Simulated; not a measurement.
NiPt:

```
CELL_PARAMETERS angstrom
2.70994 0.00000 0.00000
0.00000 2.70994 0.00000
0.00000 0.00000 3.57832
ATOMIC_POSITIONS crystal
Pt 0.00000 0.00000 0.00000
Ni 0.50000 0.50000 0.50000
```

The cell comes from a database or a generator and needn't be the stable form of this composition.

Base run:

| Property | Result |
| --- | --- |
| Program | unnamed code |
| Functional | r2SCAN |
| Potentials or basis | built-in PAW |
| Cutoff | 500 eV (not typed: the program's choice for these potentials) |
| k mesh | 10 × 10 × 8 |
| Occupations | fermi-dirac, width 0.05 eV |
| Spin | collinear spin, ferromagnetic start |
| Starting moments | [0.0, 1.0] μB |

Its results: band gap on the k mesh none (metal or under the smearing width); pressure -0.2 GPa; net moment 1.36 μB per cell; site moments Pt +0.43; Ni +1.01 μB.

The run is repeated on the same cell with these changes: functional from r2SCAN to PBE; cutoff from 500 eV (not typed: the program's choice for these potentials) to 420 eV (not typed: the program's choice for these potentials). What comes out?

Band gap on the k mesh none (metal or under the smearing width); pressure 4.8 GPa; net moment 1.11 μB per cell; site moments Pt +0.37; Ni +0.77 μB.

Caveats: the magnetic or orbital state may not be the lowest (some runs); spin-orbit coupling is left out, which moves the levels of the heavy elements (some runs); the PAW data sets come from PBE, with cores solved anew for the run's functional, which leaves a small shift of forces and pressure (some runs).

Wall-clock times with 2 atoms in the input: PBE single point, 9.2 s on 2 threads of Arm Neoverse V1; r2SCAN band structure, 26 s on 2 threads of Intel Xeon Platinum 8259CL (Skylake/Cascade Lake). Launch command: `dft run input.yaml --threads 2 --pin off --max-ram 5632MiB --backend cpu --events-out ev --progress --plain --runs-dir out`. This isn't a like-for-like benchmark. The hosts were shared, so the times are rough. The program was a development build.
